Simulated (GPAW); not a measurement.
# NaF (Villiaumite) (Fm-3m) in GPAW: notebook, part 2 of 2

GPAW 26.7.0. The steps go on from the part before.

## Step 4: Relaxation of cell and atoms, PBEsol+D3

run.py

```python
from ase import Atoms
from ase.calculators.mixing import SumCalculator
from ase.filters import FrechetCellFilter
from ase.io import write
from ase.optimize import BFGS
from dftd3.ase import DFTD3
from gpaw import GPAW, PW, setup_paths

setup_paths.insert(0, '.')

atoms = Atoms(['Na', 'F'],
              cell=[[0.0, 2.32, 2.32],
                    [2.32, 0.0, 2.32],
                    [2.32, 2.32, 0.0]],
              scaled_positions=[[0.0, 0.0, 0.0],
                                [0.5, 0.5, 0.5]],
              pbc=True)

calc = GPAW(mode=PW(800),
            xc='PBEsol',
            kpts={'size': (10, 10, 10), 'gamma': True},
            occupations={'name': 'fermi-dirac', 'width': 0.05},
            nbands=15,
            convergence={'density': 1e-05, 'forces': 0.0001},
            maxiter=150,
            txt='gpaw.txt')
atoms.calc = SumCalculator([calc, DFTD3(method='pbesol', damping='d3zero')])
opt = BFGS(FrechetCellFilter(atoms), trajectory='relax.traj', logfile='-')
done = opt.run(fmax=0.02, steps=60)
calc.write('gs.gpw')
write('result.traj', atoms)
print('Converged:', done)
print('Cell:', atoms.cell.cellpar().round(4))
print('Volume:', round(atoms.get_volume(), 4))
print(atoms.get_scaled_positions().round(5))
```

On the command line:

```bash
$ gpaw-setup -f PBEsol F Na
$ OMP_NUM_THREADS=1 python run.py
```

Run time: 54 s. Hardware: 1 thread of Intel Xeon Platinum 8375C at 2.90GHz (Ice Lake), shared host; peak memory 0.21 GiB.

It converged, with:

```
Free energy                            : -8.9898 eV
Relaxed volume                         : 11.82 Å³/atom
Relaxed cell                           : a = 3.222 Å, b = 3.222 Å, c = 3.222 Å, α = 60.00°, β = 60.00°, γ = 60.00°
Space group after relaxing (to 0.05 Å) : Fm-3m (No. 225)
Energy gained by relaxing              : -0.5 meV/atom
Ionic steps                            : 3
Pressure after relaxing                : 0.2 GPa
Band gap on the k mesh                 : 6.45 eV, direct
Dispersion energy per atom             : -0.135 eV
```

Step by step:
```tsv
step	energy change (eV)	largest force (eV/Å)	pressure (GPa)	volume (Å³)
1	0.0000	0.0000	-2.47	24.97
2	-0.0008	0.0000	-2.29	24.87
3	0.0010	0.0000	0.22	23.65
```

Final structure:
```xyz
2
Lattice="0.0000 2.2782 2.2782 2.2782 0.0000 2.2782 2.2782 2.2782 0.0000" Properties=species:S:1:pos:R:3 pbc="T T T"
Na    0.0000    0.0000    0.0000
F     2.2782    2.2782    2.2782
```

Levels at points of the mesh, in eV from the valence-band top:
| k point | band 3 | band 4 | band 5 | band 6 | band 7 | band 8 | band 9 | band 10 | band 11 |
| --- | --- | --- | --- | --- | --- | --- | --- | --- | --- |
| (0.00, 0.00, 0.00) | -18.62 | -18.62 | 0.00 | 0.00 | 0.00 | 6.45 | 19.20 | 19.20 | 19.20 |
| (0.50, 0.50, 0.00) | -18.69 | -18.69 | -1.37 | -0.43 | -0.43 | 13.26 | 13.43 | 14.06 | 20.43 |
| (0.50, 0.50, 0.50) | -18.64 | -17.88 | -1.73 | -0.28 | -0.28 | 10.93 | 12.79 | 20.66 | 20.66 |

Caveat: the real-space grid changes only in steps as the cell moves. A k mesh can miss the band edges.

## Step 5: Relaxation of cell and atoms, PBEsol+D3(BJ)

run.py: that of step 4 with these lines changed.

```diff
@@ -26,3 +26,3 @@
             txt='gpaw.txt')
-atoms.calc = SumCalculator([calc, DFTD3(method='pbesol', damping='d3zero')])
+atoms.calc = SumCalculator([calc, DFTD3(method='pbesol', damping='d3bj')])
 opt = BFGS(FrechetCellFilter(atoms), trajectory='relax.traj', logfile='-')
```

On the command line:

```bash
$ gpaw-setup -f PBEsol F Na
$ OMP_NUM_THREADS=1 python run.py
```

It took 68 s on 1 thread of Intel Xeon Platinum 8375C at 2.90GHz (Ice Lake), shared host; peak memory 0.23 GiB.

The run converged. Its results:

```yaml
Free_energy: -9.0594 eV
Relaxed_volume: 11.74 Å³/atom
Relaxed_cell: a = 3.214 Å, b = 3.214 Å, c = 3.214 Å, α = 60.00°, β = 60.00°, γ = 60.00°
Space_group_after_relaxing_to_0.05_Å: Fm-3m (No. 225)
Energy_gained_by_relaxing: 2.2 meV/atom
Ionic_steps: 4
Pressure_after_relaxing: 0.0 GPa
Band_gap_on_the_k_mesh: 6.50 eV, direct
Dispersion_energy_per_atom: -0.172 eV
```

Step by step:
```tsv
step	energy change (eV)	largest force (eV/Å)	pressure (GPa)	volume (Å³)
1	0.0000	0.0000	-3.27	24.97
2	-0.0017	0.0000	-3.03	24.84
3	-0.0029	0.0000	0.34	23.34
4	-0.0043	0.0000	-0.03	23.47
```

Final structure:
```
CELL_PARAMETERS angstrom
0.00000 2.27260 2.27260
2.27260 0.00000 2.27260
2.27260 2.27260 0.00000
ATOMIC_POSITIONS crystal
Na 0.00000 0.00000 0.00000
F 0.50000 0.50000 0.50000
```

Levels at points of the mesh, in eV from the valence-band top:
```tsv
k point	band 4	band 5	band 6	band 7	band 8	band 9	band 10	band 11
(0.00, 0.00, 0.00)	-18.60	0.00	0.00	0.00	6.50	19.25	19.25	19.25
(0.50, 0.50, 0.00)	-18.67	-1.38	-0.44	-0.44	13.29	13.49	14.14	20.53
(0.50, 0.50, 0.50)	-17.86	-1.75	-0.29	-0.29	10.98	12.86	20.74	20.74
```

Caveat: the real-space grid changes only in steps as the cell moves. PBEsol gaps usually lie below the measured ones, often by a third to a half.

## Step 6: Relaxation of cell and atoms, PBEsol+D3(BJ)+ATM

run.py: that of step 5 with these lines changed.

```diff
@@ -26,3 +26,3 @@
             txt='gpaw.txt')
-atoms.calc = SumCalculator([calc, DFTD3(method='pbesol', damping='d3bj')])
+atoms.calc = SumCalculator([calc, DFTD3(damping='d3bj', params_tweaks=dict(method='pbesol', atm=True))])
 opt = BFGS(FrechetCellFilter(atoms), trajectory='relax.traj', logfile='-')
```

Potentials or basis: PAW data sets generated in the run's folder for this functional, pw.

On the command line:

```bash
$ gpaw-setup -f PBEsol F Na
$ OMP_NUM_THREADS=1 python run.py
```

Run time: 83 s. Hardware: 1 thread of Intel Xeon Platinum 8375C at 2.90GHz (Ice Lake), shared host; peak memory 0.24 GiB.

The run converged. Its results:

* Free energy: -9.0315 eV
* Relaxed volume: 11.81 Å³/atom
* Relaxed cell: a = 3.221 Å, b = 3.221 Å, c = 3.221 Å, α = 60.00°, β = 60.00°, γ = 60.00°
* Space group after relaxing (to 0.05 Å): Fm-3m (No. 225)
* Energy gained by relaxing: 1.1 meV/atom
* Ionic steps: 4
* Pressure after relaxing: 0.0 GPa
* Band gap on the k mesh: 6.46 eV, direct
* Dispersion energy per atom: -0.156 eV

Step by step:
```csv
step,energy change (eV),largest force (eV/Å),pressure (GPa),volume (Å³)
1,0.0000,0.0000,-2.95,24.97
2,-0.0014,0.0000,-2.72,24.85
3,-0.0013,0.0000,0.28,23.51
4,-0.0021,0.0000,-0.02,23.62
```

Final structure:
```
Na F
1.0
     0.00000    2.27739    2.27739
     2.27739    0.00000    2.27739
     2.27739    2.27739    0.00000
Na F
1 1
Direct
  0.00000 0.00000 0.00000
  0.50000 0.50000 0.50000
```

Levels at points of the mesh, in eV from the valence-band top:
| k point | band 5 | band 6 | band 7 | band 8 | band 9 | band 10 |
| --- | --- | --- | --- | --- | --- | --- |
| (0.00, 0.00, 0.00) | 0.00 | 0.00 | 0.00 | 6.46 | 19.21 | 19.21 |
| (0.50, 0.50, 0.00) | -1.37 | -0.43 | -0.43 | 13.27 | 13.44 | 14.07 |
| (0.50, 0.50, 0.50) | -1.73 | -0.28 | -0.28 | 10.94 | 12.80 | 20.67 |

Caveat: the real-space grid changes only in steps as the cell moves. A k mesh can miss the band edges.

## Step 7: For comparison

An earlier run on the cell as given: functional PBEsol; potentials or basis PAW data sets generated in the run's folder for this functional; cutoff 800 eV; basis pw; k mesh 10 × 10 × 10; occupations fermi-dirac, width 0.05 eV; no spin polarisation.

- Pressure: -1.1 GPa
- Band gap on the k mesh: 6.16 eV, direct

## Step 8: Summary

```tsv
task	level	potentials or basis	cell	k mesh	cutoff (eV)	maxiter	convergence	optimizer	fmax	max steps	gap on the mesh (eV)	pressure (GPa)	relaxed volume (Å³/atom)
single point	LDA	the program's PAW data sets (release 1.2.1) made for this functional, pw	as given	8 × 8 × 8	600	120	default	-	-	-	5.94	-4.2	-
relaxation of cell and atoms	PBEsol	PAW data sets generated in the run's folder for this functional, pw	relaxed	10 × 10 × 10	800	150	density=1e-05 forces=0.0001	BFGS	0.02 eV/Å	60	6.28	0.0	12.21
relaxation of cell and atoms	PBEsol+D3	PAW data sets generated in the run's folder for this functional, pw	relaxed	10 × 10 × 10	800	150	density=1e-05 forces=0.0001	BFGS	0.02 eV/Å	60	6.45	0.2	11.82
relaxation of cell and atoms	PBEsol+D3(BJ)	PAW data sets generated in the run's folder for this functional, pw	relaxed	10 × 10 × 10	800	150	density=1e-05 forces=0.0001	BFGS	0.02 eV/Å	60	6.50	0.0	11.74
relaxation of cell and atoms	PBEsol+D3(BJ)+ATM	PAW data sets generated in the run's folder for this functional, pw	relaxed	10 × 10 × 10	800	150	density=1e-05 forces=0.0001	BFGS	0.02 eV/Å	60	6.46	0.0	11.81
single point	PBEsol	PAW data sets generated in the run's folder for this functional, pw	as given	10 × 10 × 10	800	150	-	-	-	-	6.16	-1.1	-
```

Alike in all rows: no spin polarisation; smearing fermi-dirac 0.05 eV.

Caveats: the real-space grid changes only in steps as the cell moves (some runs); the cutoff is short for stress and forces, so pressures can be off by a GPa or more (some runs).

Absolute energies hang on the potentials; compare differences alone.
